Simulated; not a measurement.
**KCo2Se2: one candidate structure**

Aim: relax KCo2Se2 from this start, structure listed in a database for this formula (I4/mmm, No. 139), and see where it ends.

Computed with an electronic-structure code (DFT PBEsol, scalar-relativistic, plane waves, PAW, unless a step's input says otherwise).

**1. The structure to begin with**

Symmetry: I4/mmm, No. 139, tetragonal system. Conventional cell: a = 3.898 Å, b = 3.898 Å, c = 13.341 Å, α = 90.00°, β = 90.00°, γ = 90.00°. K (site symmetry 4/mmm) is surrounded by 8 Se at 3.41 Å and 8 Co at 3.86 Å and 4 K at 3.90 Å. Co (site symmetry -4m2) is surrounded by 4 Se at 2.35 Å. Se (site symmetry 4mm) has 4 Co at 2.35 Å and 4 K at 3.41 Å in its first shell of neighbours.

Structure file:

```cif
data_structure
_symmetry_space_group_name_H-M 'P 1'
_symmetry_Int_Tables_number 1
_cell_length_a 7.2172
_cell_length_b 7.2172
_cell_length_c 7.2172
_cell_angle_alpha 148.669
_cell_angle_beta 148.669
_cell_angle_gamma 44.899
_cell_volume 101.33
loop_
_atom_site_label
_atom_site_type_symbol
_atom_site_fract_x
_atom_site_fract_y
_atom_site_fract_z
_atom_site_occupancy
K1 K 0.00000 0.00000 0.00000 1
Co1 Co 0.25000 0.75000 0.50000 1
Co2 Co 0.75000 0.25000 0.50000 1
Se1 Se 0.34907 0.34907 0.00000 1
Se2 Se 0.65093 0.65093 0.00000 1
```

**2. Probe: one point at the start**

File input.yaml:

```yaml
crystal:
  lattice:
    - [-1.948806, 1.948806, 6.67027]
    - [1.948806, -1.948806, 6.67027]
    - [1.948806, 1.948806, -6.67027]
  atoms:
    - { symbol: K, position: [0.0, 0.0, 0.0] }
    - { symbol: Co, position: [0.25, 0.75, 0.5], spin: 3.0 }
    - { symbol: Co, position: [0.75, 0.25, 0.5], spin: 3.0 }
    - { symbol: Se, position: [0.349074, 0.349074, 0.0] }
    - { symbol: Se, position: [0.650926, 0.650926, 0.0] }
basis:
  ecutwfc: 420
kpoints:
  mp_grid: { grid: [6, 6, 6] }
hamiltonian:
  xc: pbesol
scf:
  occupations: { method: gaussian, width: 0.1 }
  lower_state_search: "off"
output:
  forces: true
  stress: true
  eigenvalues: true
  populations: true
magnetization:
  spin_polarized: true
```

Started as:

```sh
dft run input.yaml --threads 1 --pin off --max-ram 2560MiB --backend cpu --events-out ev --progress --plain --runs-dir out
```

The program printed:

```text
Warning: RAYON_NUM_THREADS=1 ignored (pool sized by the plan → 1); use --threads N
basis.fft_grid_basis auto: the FFT boxes are laid along the combinations [[1, 0, 1], [0, 1, 1], [0, 0, 1]] of the cell's own vectors, 3.898, 3.898 and 7.217 Å long. The dense box has 27×27×50 points. Along the cell's own vectors, as sized, it would have 50×50×50, 3.43 times as many. Of the 16 symmetry operations that the crystal satisfies within crystal.symmetry.tolerance (time reversal apart; of a slab, those that keep its plane) the dense box along the cell's own vectors carries 16, and the one as laid loses 12 of those. basis.fft_grid_basis: typed keeps the cell's own vectors: state it where this run's energies or levels are differenced outside the engine with another run's, or held beside a run that keeps those vectors.
Engine: dft, aarch64-unknown-linux-gnu
Pseudopotentials: kind: paw
Pseudopotential: K, paw, valence charge 9, recommended cutoff 420 eV (normal), K.paw
Pseudopotential: Co, paw, valence charge 17, recommended cutoff 420 eV (normal), Co.paw
Pseudopotential: Se, paw, valence charge 16, recommended cutoff 420 eV (normal), Se.paw
Functional definition: PBEsol
  exchange = pbesol_x
  correlation = pbesol_c
Crystal: 5 atoms, lattice volume = 101.331 Å³
Basis set: ecut = 420 eV, 1971 PW (Γ), FFT grids on a1+a3, a2+a3, a3, exchange–correlation on 54×54×100 points (8 copies of the dense FFT grid, shifted against one another)
Bands: 49, of which v1, the nominal top of the filled ones, is band 38 counted from 1 (37 counted from 0)
Symmetry: 16 space group operations
Space group: I4/mmm (ITA 139), of the structure as read, at distance tolerance 4.7e-5 Å
Magnetic group: BNS 139.531 (UNI 1191), of the structure as read, at distance tolerance 4.7e-5 Å
k-points: 30 of 216
Non-local potential: K, projectors of the file, l = 0: 3, l = 1: 2, l = 2: 2
Non-local potential: Co, projectors of the file, l = 0: 3, l = 1: 2, l = 2: 3, l = 3: 1
Non-local potential: Se, projectors of the file, l = 0: 2, l = 1: 2, l = 2: 3, l = 3: 1
PAW form: soft (Blöchl's): semilocal exchange-correlation on the pseudo side does not see the compensation charge
PAW frozen core: K, regenerated for the run's functional, and the local potential with it (the file was generated under x = pbe(κ = 0.804, μ = 0.2195149727645171), c = pbe(β = 0.06672455060314922))
PAW frozen core: Co, regenerated for the run's functional, and the local potential with it (the file was generated under x = pbe(κ = 0.804, μ = 0.2195149727645171), c = pbe(β = 0.06672455060314922))
PAW frozen core: Se, regenerated for the run's functional, and the local potential with it (the file was generated under x = pbe(κ = 0.804, μ = 0.2195149727645171), c = pbe(β = 0.06672455060314922))
PAW one-centre angular grid: K, 110 points (default); XC on 64 Gauss nodes
PAW one-centre angular grid: Co, 590 points (default); XC on 64 Gauss nodes
PAW one-centre angular grid: Se, 590 points (default); XC on 64 Gauss nodes
Initial density: superposition of atomic densities (chi_scale 0.1, normalization cell, long waves kept (reshape's long-wave potential 0.05 eV rms))
Starting moments: Σ|m| = 6 μB on 2 of 5 sites
Initial wavefunctions: pseudopotential atomic-orbital guess
Functional: x = pbesol(κ = 0.804, μ = 0.12345679012345678), c = pbesol(β = 0.046)
SCF iter   1: F=—  HF=-22557.929018 eV  |F-HF|=—  |Δ(HF+E_count)|=         —  Δρ=2.34e-1 (↑3.80e-2 ↓2.34e-1)  dr2=5.08e1  dr2_m=1.43e1  M=2.052 μB ∫|m|=2.114 μB  β_m=0.30  ethr=3.10e-3  ⟨swp⟩=8.0  Hψ=11709  notcnv=0
preconditioner: auto → Kerker (q_TF=auto, 2.595 Å⁻¹)  [metal: Δε(μ)=0.020 eV  Ē_g=11.081 eV  σ=0.100 eV  W_gap=0.11  n_scr=32 (ndim 8)  ℏωp=22.4 eV  f_vac=0.035  D(μ)=3.80/eV (n_scr^D=32)]
spin=Collinear: Kerker preconditioning applied to the charge; magnetization (m = ρ↑ − ρ↓) channel mixes plain (no charge-response kernel on spin).
SCF iter   2: F=—  HF=-22553.518397 eV  |F-HF|=—  |Δ(HF+E_count)|=    4.41e0  Δρ=9.48e-2 (↑9.48e-2 ↓2.64e-2)  dr2=4.91e0  dr2_m=2.33e0  M=4.314 μB ∫|m|=4.450 μB  β_m=0.30  ethr=3.10e-3  ⟨swp⟩=3.1  Hψ=6868  notcnv=0  defer=263
Mixer restart at iter 2: flushing history
spin-set hold released at iteration 2 (the charge has settled, or the pull on large starting moments outlasts its swing): the magnetisation degrees of freedom join the quasi-Newton model from the next iteration; the mixer history was flushed
SCF iter   3: F=—  HF=-22552.829821 eV  |F-HF|=—  |Δ(HF+E_count)|=   6.89e-1  Δρ=7.05e-2 (↑5.18e-2 ↓7.05e-2)  dr2=2.03e0  dr2_m=3.28e0  M=3.570 μB ∫|m|=3.685 μB  β_m=0.44  ethr=3.10e-3  ⟨swp⟩=2.7  Hψ=6153  notcnv=0  defer=251
SCF iter   4: F=—  HF=-22552.734989 eV  |F-HF|=—  |Δ(HF+E_count)|=   9.48e-2  Δρ=4.31e-2 (↑4.31e-2 ↓2.77e-2)  dr2=5.53e-1  dr2_m=1.06e0  M=3.630 μB ∫|m|=3.747 μB  β_m=0.72  ethr=2.70e-3  ⟨swp⟩=2.1  Hψ=3616  notcnv=0  defer=262
SCF iter   5: F=—  HF=-22552.772578 eV  |F-HF|=—  |Δ(HF+E_count)|=   3.76e-2  Δρ=2.84e-2 (↑2.84e-2 ↓9.41e-3)  dr2=3.16e-1  dr2_m=2.91e-1  M=3.290 μB ∫|m|=3.401 μB  β_m=0.78  ethr=7.38e-4  ⟨swp⟩=2.9  Hψ=4674  notcnv=0  defer=285
SCF iter   6: F=—  HF=-22552.775598 eV  |F-HF|=—  |Δ(HF+E_count)|=   3.02e-3  Δρ=1.34e-2 (↑1.28e-2 ↓1.34e-2)  dr2=1.21e-2  dr2_m=1.58e-1  M=2.630 μB ∫|m|=2.741 μB  β_m=0.89  ethr=4.21e-4  ⟨swp⟩=3.0  Hψ=4493  notcnv=0  defer=276
SCF iter   7: F=—  HF=-22552.813448 eV  |F-HF|=—  |Δ(HF+E_count)|=   3.78e-2  Δρ=1.04e-2 (↑3.58e-3 ↓1.04e-2)  dr2=4.08e-2  dr2_m=4.40e-2  M=2.284 μB ∫|m|=2.382 μB  β_m=0.95  ethr=1.61e-5  ⟨swp⟩=2.0  Hψ=5482  notcnv=0  defer=279
SCF iter   8: F=—  HF=-22552.821960 eV  |F-HF|=—  |Δ(HF+E_count)|=   8.51e-3  Δρ=1.72e-3 (↑1.72e-3 ↓1.71e-3)  dr2=8.56e-3  dr2_m=3.87e-5  M=2.040 μB ∫|m|=2.119 μB  β_m=0.97  ethr=1.61e-5  ⟨swp⟩=2.1  Hψ=5362  notcnv=0  defer=273
SCF iter   9: F=—  HF=-22552.821019 eV  |F-HF|=—  |Δ(HF+E_count)|=   9.40e-4  Δρ=1.82e-3 (↑3.54e-4 ↓1.82e-3)  dr2=2.81e-3  dr2_m=8.25e-4  M=2.012 μB ∫|m|=2.087 μB  β_m=0.99  ethr=1.14e-5  ⟨swp⟩=1.4  Hψ=2973  notcnv=0  defer=269
SCF iter  10: F=—  HF=-22552.820860 eV  |F-HF|=—  |Δ(HF+E_count)|=   1.59e-4  Δρ=9.48e-4 (↑1.56e-4 ↓9.48e-4)  dr2=9.37e-4  dr2_m=2.41e-4  M=2.055 μB ∫|m|=2.132 μB  β_m=0.91  ethr=3.75e-6  ⟨swp⟩=2.0  Hψ=3343  notcnv=0  defer=269
SCF iter  11: F=—  HF=-22552.820826 eV  |F-HF|=—  |Δ(HF+E_count)|=   3.39e-5  Δρ=7.07e-4 (↑9.54e-5 ↓7.07e-4)  dr2=4.81e-4  dr2_m=1.28e-4  M=2.051 μB ∫|m|=2.128 μB  β_m=0.66  ethr=1.25e-6  ⟨swp⟩=1.0  Hψ=2657  notcnv=0  defer=269
SCF iter  12: F=—  HF=-22552.820787 eV  |F-HF|=—  |Δ(HF+E_count)|=   3.87e-5  Δρ=3.04e-4 (↑1.49e-4 ↓3.04e-4)  dr2=4.31e-5  dr2_m=4.67e-5  M=2.048 μB ∫|m|=2.125 μB  β_m=0.69  ethr=6.41e-7  ⟨swp⟩=1.5  Hψ=2820  notcnv=0  defer=269
SCF iter  13: F=—  HF=-22552.820796 eV  |F-HF|=—  |Δ(HF+E_count)|=   8.86e-6  Δρ=3.51e-5 (↑3.51e-5 ↓2.75e-5)  dr2=4.67e-6  dr2_m=2.19e-8  M=2.041 μB ∫|m|=2.117 μB  β_m=0.84  ethr=5.74e-8  ⟨swp⟩=2.0  Hψ=3370  notcnv=0  defer=269
SCF iter  14: F=—  HF=-22552.820796 eV  |F-HF|=—  |Δ(HF+E_count)|=   4.96e-7  Δρ=4.14e-5 (↑7.57e-6 ↓4.14e-5)  dr2=2.45e-6  dr2_m=3.82e-7  M=2.042 μB ∫|m|=2.118 μB  β_m=0.92  ethr=6.23e-9  ⟨swp⟩=2.0  Hψ=3259  notcnv=0  defer=269
iter 15 met the thresholds in force, and the SCF goes on: an eigenvalue changes by 1.27 meV, over its tolerance of 0.50 meV (output.eigenvalues, Limitations)
SCF iter  15: F=-22552.820796 eV  HF=-22552.820796 eV  |F-HF|=5.77e-8  |Δ(HF+E_count)|=   4.54e-8  Δρ=4.83e-6 (↑4.83e-6 ↓2.52e-6)  dr2=7.54e-8  dr2_m=2.70e-9  M=2.041 μB ∫|m|=2.117 μB  β_m=0.91  ethr=1.33e-10  ⟨swp⟩=9.8  Hψ=14195  notcnv=0
SCF iter  16: F=-22552.820796 eV  HF=-22552.820796 eV  |F-HF|=6.69e-10  |Δ(HF+E_count)|=   4.34e-9  Δρ=1.27e-6 (↑1.27e-6 ↓1.23e-6)  dr2=3.79e-9  dr2_m=1.60e-10  M=2.041 μB ∫|m|=2.118 μB  ethr=1.01e-10  ⟨swp⟩=2.0  Hψ=8918  notcnv=0
SCF 1 converged in 16 iterations: F = -22552.820796 eV  dr2 = 3.79e-9
SCF converged after 16 iterations
an eigenvalue changed by more than its tolerance at an iteration that met the thresholds in force, so the SCF went on 1 time: the last check found none over its tolerance
Magnetization: 2.0411 μB (38.5206 up, 36.4794 down)
Absolute magnetization: 2.1124 μB (∫|ρ↑−ρ↓|, with the PAW one-centre terms)
Spin contamination: 0.0210 ħ² per cell (⟨S²⟩ above its minimum at these occupations)
Per-site moments (μB) at R_I (Å): [(0.01679498986058375, 1.4079252554620585), (0.910327663986355, 0.9713247312088018), (0.9103276639863552, 0.9713247312088018), (0.03716504583103412, 0.9713247312088018), (0.0371650458310342, 0.9713247312088018)]
Free energy (F): -22552.820796 eV
Harris-Foulkes:  -22552.820796 eV  (|F-HF|=6.69e-10)
Internal energy: -22552.804164 eV  (E = F + TS)
E sigma→0 (E₀):  -22552.812480 eV
Entropy (-TS):   -0.016632 eV (-3.326 meV/atom)
Fermi energy:    10.242358 eV
--- Per-component energies (eV) ---
  E_band       = -1555.990050
  E_kinetic    = 1398.034966
  E_local      = -15989.838118  (includes V_loc(G=0)·N_el)
  E_nonlocal   = -242.387050
  E_hartree    = 7315.448326
  E_xc         = -653.687351
  E_vxc        = -766.498135  (∫ρ·V_xc dr)
  E_paw        = -7473.351541  (= ΣΔE_a)
  E_vpaw       = -586.200261  (= ΣTr[D̂ρ^β])
  E_aug_tail   = -0.001064  (compensation charges beyond the density's cutoff)
  E_ewald      = -6909.523957
  E_core_change = 2.501625  (= ΣΔE_core)
  E_smearing   = -0.016632  (= −TS)
  E_closure    = -0.000000  (closes the sum)
  Σ components = -22552.820796   (vs F -22552.820796, Δ=0.00e0)
--- Forces (eV/Å), atoms counted from 1 ---
  atom   1  K      0.00000000     0.00000000    -0.00000000
  atom   2  Co     0.00000000     0.00000000     0.00000000
  atom   3  Co     0.00000000     0.00000000     0.00000000
  atom   4  Se     0.00000000    -0.00000000    -0.50032729
  atom   5  Se    -0.00000000     0.00000000     0.50032729
  max |Σ_I F_I| component: 4.34e-18 eV/Å
--- Stress (GPa, compression-positive) ---
       -4.688203       0.000000       0.000000
        0.000000      -4.688203      -0.000000
       -0.000000      -0.000000      -4.013374
  P = ⅓ Tr σ = -4.4633 GPa (-44.633 kbar)
--- Band table (eV; the first three rows and the last of 60) ---
  k-point 0 ↑: bands = ["-84.7323", "-84.7224", "-48.2867", "-48.2867", "-48.2318", "-48.2318", "-48.0325", "-48.0209", "-38.3230", "-38.3219", "-38.3160", "-38.3158", "-38.3068", "-38.3068", "-38.3067", "-38.3067", "-38.2942", "-38.2940", "-20.6630", "-4.6105", "-4.4826", "-4.1731", "-4.1731", "-3.3558", "4.1388", "5.4508", "5.7758", "5.7758", "6.2776", "6.2776", "7.0217", "8.6445", "8.6575", "9.1192", "9.3184", "9.3184", "9.4994", "10.8292", "11.1758", "11.1758", "11.4784", "13.1903", "13.6655", "14.5175", "14.9217", "16.4630", "16.4630", "17.6664", "17.6820"]
  k-point 1 ↑: bands = ["-84.7310", "-84.7236", "-48.2883", "-48.2717", "-48.2472", "-48.2305", "-48.0310", "-48.0223", "-38.3227", "-38.3219", "-38.3160", "-38.3158", "-38.3071", "-38.3070", "-38.3069", "-38.3068", "-38.2941", "-38.2940", "-20.6545", "-4.5706", "-4.3713", "-4.2258", "-4.0205", "-3.4307", "4.3986", "5.3129", "5.5221", "5.5272", "5.8181", "6.3119", "7.2423", "8.5763", "8.5929", "8.7426", "8.8765", "8.8886", "9.7415", "10.3826", "10.4194", "10.6938", "13.1200", "14.4077", "14.8835", "15.1970", "15.6650", "16.0500", "16.1661", "16.2677", "17.5394"]
  k-point 2 ↑: bands = ["-84.7285", "-84.7260", "-48.2915", "-48.2778", "-48.2417", "-48.2279", "-48.0280", "-48.0251", "-38.3221", "-38.3218", "-38.3160", "-38.3159", "-38.3076", "-38.3076", "-38.3069", "-38.3069", "-38.2940", "-38.2939", "-20.6380", "-4.4660", "-4.3302", "-4.1960", "-3.7046", "-3.5109", "4.1206", "4.3827", "5.6421", "5.6988", "5.8681", "6.5200", "7.5825", "8.0632", "8.0674", "8.2313", "8.6460", "8.8286", "9.4679", "9.7505", "9.7902", "10.0613", "13.5336", "14.2791", "14.6799", "15.1422", "15.7322", "15.8731", "17.2529", "18.2339", "18.5355"]
  k-point 29 ↓: bands = ["-83.6669", "-83.6566", "-47.1775", "-47.1775", "-47.1339", "-47.1218", "-47.1200", "-47.1200", "-38.3124", "-38.3112", "-38.3062", "-38.3059", "-38.2978", "-38.2978", "-38.2977", "-38.2977", "-38.2857", "-38.2856", "-20.6551", "-4.8375", "-4.1620", "-4.1620", "-3.8233", "-3.6839", "4.9620", "5.1078", "6.0884", "6.0884", "6.4315", "6.4315", "8.0236", "9.3593", "9.6761", "9.7767", "9.9409", "10.0827", "10.0827", "10.7976", "11.7670", "11.7670", "13.0787", "13.4109", "13.5000", "15.0497", "15.4744", "16.3669", "16.7124", "16.7124", "17.2635"]
--- Löwdin populations: 5 sites ---
  site symbol       q [e]    m [muB]
     0      K      8.2887     0.0150
     1     Co     16.5702     0.8962
     2     Co     16.5702     0.8962
     3     Se     16.4549     0.1261
     4     Se     16.4549     0.1261
  spilling = 0.008814 (of n_electrons = 75.000000)
```

Run time: 37 s. Hardware: 1 thread of Arm Neoverse V1, shared host; peak memory 0.52 GiB.

By site:

```
atom  moment in the atom's sphere (μB)  Löwdin electrons
  K1                              0.02              8.29
 Co2                              0.91             16.57
 Co3                              0.91             16.57
 Se4                              0.04             16.46
 Se5                              0.04             16.46
```

The Löwdin counts miss 0.66 of the 75 electrons, which the atomic orbitals do not span, so they are no charges.

From the probe: pressure -4.5 GPa, largest force 0.50 eV/Å, gap on this mesh none (metal). With stress or forces this large, a rough relaxation on a coarse mesh goes ahead of the careful one.

(Continued in part 2 of 3.)
